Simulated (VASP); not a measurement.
# InSb (Imm2) in VASP: band structure with PBEsol

Aim: the band structure of InSb with PBEsol.

All numbers are computed with VASP 6.6.1; they aren't measurements. Logs are shortened: lines on timing, memory, paths and dates and some standing lists are left out, and cuts for length are marked.

## (1) Starting point

It takes space group Imm2 (No. 44, orthorhombic). The conventional cell has a = 4.593 Å, b = 4.622 Å, c = 6.496 Å, α = 90.00°, β = 90.00°, γ = 90.00°. In (site symmetry mm2) has 4 Sb at 2.82 Å as nearest neighbours. Sb (site symmetry mm2) is surrounded by 4 In at 2.82 Å.

## (2) Band structure, PBEsol

INCAR reads:

```
SYSTEM = InSb
ALGO     = Fast           ! electronic algorithm
EDIFF    = 1E-6           ! SCF threshold, eV
ENCUT    = 520            ! plane-wave cutoff, eV
GGA      = PS             ! functional
ICORELEVEL= 1            
ISIF     = 2              ! what is computed and relaxed
ISMEAR   = 0              ! smearing method
LASPH    = .True.         ! aspherical terms in the spheres
LCHARG   = .False.        ! write CHGCAR
LREAL    = .False.        ! projectors in reciprocal space
LWAVE    = .False.        ! write WAVECAR
NBANDS   = 16             ! bands
NELM     = 80             ! most SCF steps
PREC     = Accurate       ! precision mode
SIGMA    = 0.03           ! smearing width, eV
```

KPOINTS reads:

```
k-points
0
Gamma
  14 14 14
  0 0 0
```

POSCAR reads:

```
InSb                                    
1.0
    4.5930799800      0.0000000000      0.0000000000
    0.0000000000      6.4955960000      0.0000000000
    2.2965399900     -3.2477980000      2.3111878574
  In              Sb            
     1     1
Direct
     0.0000000000000000    0.9994933861330322    0.0000000000000000
     0.5000000000000000    0.2505066138669678    0.0000000000000000
```

KPOINTS_OPT reads:

```
explicit points
131
Reciprocal
 0.0000000000  0.0000000000  0.0000000000 1
-0.0833333333  0.0000000000 -0.0416666667 1
-0.1666666667  0.0000000000 -0.0833333333 1
-0.2500000000  0.0000000000 -0.1250000000 1
-0.3333333334  0.0000000000 -0.1666666667 1
-0.4166666667  0.0000000000 -0.2083333333 1
[... 123 lines left out ...]
 0.0000000000 -1.0000000000  0.5000000000 1
 0.0000000000  0.0000000000  0.0000000000 1
```

Potentials or basis: VASP PAW PBE potentials, release 64 (In_d, Sb).

The run is started by

```
cat potpaw_PBE.64/In_d/POTCAR potpaw_PBE.64/Sb/POTCAR > POTCAR
mpirun -np 1 vasp_std > vasp.out
```

OUTCAR:

```text
SYSTEM = InSb
   EDIFF = 1E-6
   ENCUT = 520
   GGA = PS
   ISIF = 2
   ISMEAR = 0
   LASPH = .True.
   LREAL = .False.
   NELM = 80
   PREC = Accurate

 ion  position               nearest neighbor table
   1  0.000  0.999  0.000-   2 2.82   2 2.82   2 2.82   2 2.82
   2  0.500  0.251  0.000-   1 2.82   1 2.82   1 2.82   1 2.82

  LATTYP: Found a body centered orthorhombic cell.
 ALAT       =     4.5930799800
 B/A-ratio  =     1.0063782331
 C/A-ratio  =     1.4142135622

  Lattice vectors:

 A1 = (   2.2965399900,   3.2477980000,   2.3111878574)
 A2 = (  -2.2965399900,   3.2477980000,  -2.3111878574)
 A3 = (  -2.2965399900,  -3.2477980000,   2.3111878574)

Analysis of symmetry for initial positions (statically):
=====================================================================
 Subroutine PRICEL returns:
 Original cell was already a primitive cell.

 Routine SETGRP: Setting up the symmetry group for a
 body centered orthorhombic supercell.

 Subroutine GETGRP returns: Found  4 space group operations
 (whereof  4 operations were pure point group operations)
 out of a pool of  8 trial point group operations.

The static configuration has the point symmetry C_2v.

Analysis of symmetry for dynamics (positions and initial velocities):
=====================================================================
 Subroutine PRICEL returns:
 Original cell was already a primitive cell.

 Routine SETGRP: Setting up the symmetry group for a
 body centered orthorhombic supercell.

 Subroutine GETGRP returns: Found  4 space group operations
 (whereof  4 operations were pure point group operations)
 out of a pool of  8 trial point group operations.

The dynamic configuration has the point symmetry C_2v.

 Subroutine INISYM returns: Found  4 space group operations
 (whereof  4 operations are pure point group operations),
 and found     1 'primitive' translations

----------------------------------------------------------------------------------------

                                     Primitive cell

  volume of cell :      68.9538

  direct lattice vectors                    reciprocal lattice vectors
     4.593079980  0.000000000  0.000000000     0.217718830  0.000000000 -0.216338970
     0.000000000  6.495596000  0.000000000     0.000000000  0.153950461  0.216338970
     2.296539990 -3.247798000  2.311187857     0.000000000  0.000000000  0.432677940

  length of vectors
[... 88 lines left out ...]
   ISIF   =      2    stress and relaxation
   ISYM   =      2    0-nonsym 1-usesym 2-fastsym
   POTIM  = 0.5000    time-step for ionic-motion
   TEBEG  =    0.0;   TEEND  =   0.0 temperature during run
   PSTRESS=    0.0 pullay stress
   NELECT =      18.0000    total number of electrons
   NUPDOWN=      -1.0000    fix difference up-down
   EMIN   =  10.00;   EMAX   =-10.00  energy-range for DOS
   EFERMI =   0.00;   METHOD = LEGACY
   ISMEAR =     0;   SIGMA  =   0.03  broadening in eV -4-tet -1-fermi 0-gaus
   EFERMI_NEDOS =   21; number of points for ismear=-14 and -15
   IALGO  =     68    algorithm
   IMIX   =      4    mixing-type and parameters
     AMIX     =   0.40;   BMIX     =  1.00
     AMIX_MAG =   1.60;   BMIX_MAG =  1.00
  volume/ion in A,a.u.               =      34.48       232.66
  Fermi-wavevector in a.u.,A,eV,Ry     =   1.046276  1.977175 14.894208  1.094693
  Thomas-Fermi vector in A             =   2.181107
   LORBIT       =      0    0 simple, 1 ext, 2 COOP (PROOUT), +10 PAW based schemes
   GGA     = PS    functional components
   LHFCALC =     F    Hartree Fock is set to
   AEXX    =    0.0000 exact exchange contribution
   IVDW    =     0    specifies the selected vdW correction
   LEPSILON=     F    determine dielectric tensor
   LRPA    =     F    only Hartree local field effects (RPA)
 non-spin polarized calculation
 RMM-DIIS sequential band-by-band and
 Gauss-broadening in eV      SIGMA  =   0.03
  energy-cutoff  :      520.00
  volume of cell :       68.95
 maximum number of plane-waves:      1878
 NGX is ok and might be reduce to    36
   NGX = 17   NGY = 25   NGZ = 17

 number of electron      17.9999998 magnetization

 Free energy of the ion-electron system (eV)
  ---------------------------------------------------
  ext. energy  EPLUGINS =         0.00000000
  ---------------------------------------------------
  free energy    TOTEN  =        -7.70048816 eV

  energy without entropy =       -7.70047477  energy(sigma->0) =       -7.70048147

 the core state eigenenergies are
   1-  1s -27739.0275  2s  -4145.5480  2p  -3719.5309  3s   -779.4447  3p   -639.9994
       3d   -423.6751  4s   -110.6651  4p    -69.1296
   2-  1s -30287.9313  2s  -4599.8927  2p  -4127.9991  3s   -893.6272  3p   -739.8800
       3d   -505.4505  4s   -138.7085  4p    -91.6851  4d    -23.5104

 E-fermi :   4.8283     XC(G=0):  -8.8096

 val. band max:        4.8248246612   @ k =   0.0000   0.0000   0.0000
 cond. band min:       4.8300817170   @ k =   0.0000   0.0000   0.0000
 fundamental gap:      0.0052570558
 Fermi energy:         4.8282932141

 k-point     1 :       0.0000    0.0000    0.0000
  band No.  band energies     occupation
      1      -9.6985      2.00000
      2      -9.6981      2.00000
      3      -9.6977      2.00000
      4      -9.6155      2.00000
      5      -9.6151      2.00000
      6      -5.8463      2.00000
[... 433 lines left out ...]
      3      -9.6944      2.00000
      4      -9.6162      2.00000
      5      -9.6149      2.00000
      6      -5.7245      2.00000
[... 8 lines left out ...]
     15      12.0548      0.00000
     16      12.4085      0.00000

 [... further k-points ...]

------------------------ aborting loop because EDIFF is reached ----------------------------------------

  FORCE on cell =-STRESS in cart. coord.  units (eV):
  Direction    XX          YY          ZZ          XY          YZ          ZX
  --------------------------------------------------------------------------------------
  -------------------------------------------------------------------------------------
  Total        0.1895732      0.1482831      0.0323615      0.0000000      0.0000000      0.0000000
  in kB        4.4048311      3.4454334      0.7519373      0.0000000      0.0000000      0.0000000
  external PRESSURE =       2.8674006 kB  Pullay stress =       0.0000000 kB

 VOLUME and BASIS-vectors are now :
 -----------------------------------------------------------------------------
  energy-cutoff  :      520.00
  volume of cell :       68.95
      direct lattice vectors                 reciprocal lattice vectors
     4.593079980  0.000000000  0.000000000     0.217718830  0.000000000 -0.216338970
     0.000000000  6.495596000  0.000000000     0.000000000  0.153950461  0.216338970
     2.296539990 -3.247798000  2.311187857     0.000000000  0.000000000  0.432677940

 POSITION                                       TOTAL-FORCE (eV/Angst)
 -----------------------------------------------------------------------------------
      0.00000      6.49231      0.00000         0.000000     -0.003786      0.000000
      2.29654      1.62719      0.00000         0.000000      0.003786      0.000000
 -----------------------------------------------------------------------------------
    total drift:                                0.000000      0.000060     -0.000006

  FREE ENERGIE OF THE ION-ELECTRON SYSTEM (eV)
  ---------------------------------------------------
  free  energy   TOTEN  =        -7.7004881631 eV

  energy  without entropy=       -7.7004747699  energy(sigma->0) =       -7.70048147
```

stdout:

```text
POSCAR found type information on POSCAR InSb
 POSCAR found :  2 types and       2 ions
 scaLAPACK will be used
 -----------------------------------------------------------------------------
|                                                                             |
|                                                                             |
|     You enforced a specific xc type in the INCAR file but a different       |
|     I HOPE YOU KNOW WHAT YOU ARE DOING!                                     |
|                                                                             |
 -----------------------------------------------------------------------------

 LDA part: xc-table for (Slater+PW92), standard interpolation
 POSCAR, INCAR and KPOINTS ok, starting setup
 FFT: planning ... GRIDC
 FFT: planning ... GRID_SOFT
 FFT: planning ... GRID
 WAVECAR not read
 entering main loop
 Start KPOINTS_OPT (optional k-point list driver)
k-point batch [1-131\131]
```

Wall time 5.6 min (1 thread of Intel Xeon 6975P-C (Granite Rapids), shared host); peak memory 0.85 GiB.

What came out:

* Free energy: -7.7005 eV
* Pressure: 0.3 GPa
* Largest force: 0.004 eV/Å
* Band gap along the path: none (metal or under the smearing width)

Forces in eV/Å, atoms in the order of the input:
```
In   0.000 -0.004  0.000
Sb   0.000  0.004  0.000
```

Levels at the corners of the path, in eV from the Fermi level:
```csv
point,band 7,band 8,band 9,band 10,band 11,band 12
Γ,-0.36,-0.04,0.00,0.00,2.90,2.92
X,-5.76,-3.09,-1.94,1.49,3.65,6.13
X,-5.76,-3.09,-1.94,1.49,3.65,6.13
L,-5.79,-2.85,-2.72,3.40,3.89,4.14
L,-5.79,-2.85,-2.72,3.40,3.89,4.14
T,-5.91,-2.24,-2.24,1.27,1.27,8.01
T,-5.91,-2.24,-2.24,1.27,1.27,8.01
W,-5.80,-2.85,-2.72,3.43,3.92,4.16
W,-5.80,-2.85,-2.72,3.43,3.92,4.16
R,-5.60,-1.04,-1.00,0.41,3.74,3.76
R,-5.60,-1.04,-1.00,0.41,3.74,3.76
X1,-5.76,-3.09,-1.94,1.49,3.65,6.13
X1,-5.76,-3.09,-1.94,1.49,3.65,6.13
Z,-5.89,-2.29,-2.23,1.21,1.29,8.02
Z,-5.89,-2.29,-2.23,1.21,1.29,8.02
Γ,-0.36,-0.04,0.00,0.00,2.90,2.92
Γ,-0.36,-0.04,0.00,0.00,2.90,2.92
Y,-5.77,-3.10,-1.90,1.56,3.48,6.19
Y,-5.77,-3.10,-1.90,1.56,3.48,6.19
S,-5.61,-0.99,-0.99,0.46,3.77,3.78
S,-5.61,-0.99,-0.99,0.46,3.77,3.78
W,-5.80,-2.85,-2.72,3.43,3.92,4.16
L1,-5.79,-2.85,-2.72,3.40,3.89,4.14
Y,-5.77,-3.10,-1.90,1.56,3.48,6.19
Y1,-5.77,-3.10,-1.90,1.56,3.48,6.19
Z,-5.89,-2.29,-2.23,1.21,1.29,8.02
```

Core levels (eV, on the scale of the bands):
```csv
atom,levels
1 In,"1s -27739.0, 2s -4145.5, 2p -3719.5, 3s -779.4, 3p -640.0, 3d -423.7, 4s -110.7, 4p -69.1"
2 Sb,"1s -30287.9, 2s -4599.9, 2p -4128.0, 3s -893.6, 3p -739.9, 3d -505.5, 4s -138.7, 4p -91.7, 4d -23.5"
```

Caveat: the PAW data sets were made with another functional, which shifts forces and pressure a little; spin-orbit coupling is left out, which moves the levels of the heavy elements.
